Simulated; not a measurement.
# ZrO2: strain energy, fitted

ZrO2, P4_2/nmc, a = 3.621 Å, c = 5.282 Å. This isn't the usual stable structure of the compound. The program: PBE, PAW, 420 eV, Γ-centred 6×6×4 mesh on 6 atoms, Gaussian smearing 0.02 eV; no spin polarisation. Series: shear of c along a, cell held, atoms relaxed; x is the strain in per cent (engineering shear). y is the free energy over the unstrained cell, V0 = 11.544 Å³/atom. Symmetry makes y even in x.

```
x (%) y (meV/atom)
  0.0          0.00
  1.5          0.12
  3.0          0.32
  4.5          0.65
  6.0          1.10
  9.0             ?
```

**Question.** Fit y = c2 x² + c4 x⁴ to the other rows, turn c2 into a modulus, and predict the missing energy.

**Answer.** Least squares on the rows shown. y = 0.03602 x² − 0.0001552 x⁴. In eV per unit strain² c2 is 0.3602; this is the shear stiffness (E = ½ C V0 γ²): 2 × 0.3602 × 160.2 / (11.544) = 10.0 GPa. Energies this small carry numerical noise of a few hundredths of a meV. With a term in x⁶ added, the coefficient of x² becomes 0.04356, 21 % more, which shows how far this figure hangs on the form. At x = 9.0 the fit asked for gives 1.90 meV/atom. The run gave 2.39 meV/atom, so the fit is 0.49 meV/atom too low, 21 % of the span of the series, against an rms of 0.02 meV/atom on the fitted rows. The row lies outside the fitted range. With a term in x⁶ added, a fit to the same known rows predicts 5.18 meV/atom, which misses by about as much or more on the other side: the known rows don't fix the higher terms.

Run times: 12 of the runs behind this (inputs of 6 atoms) needed 1.9 to 18 s of wall time each (median 15 s), on one thread of Intel Xeon 6975P-C (Granite Rapids). Of these: PBE single point, 1.9 s; PBE relaxation (5 runs), 15 to 17 s each. The times give a sense of scale, and aren't a controlled comparison. The hosts were shared, so the times are rough. The program was a development build.
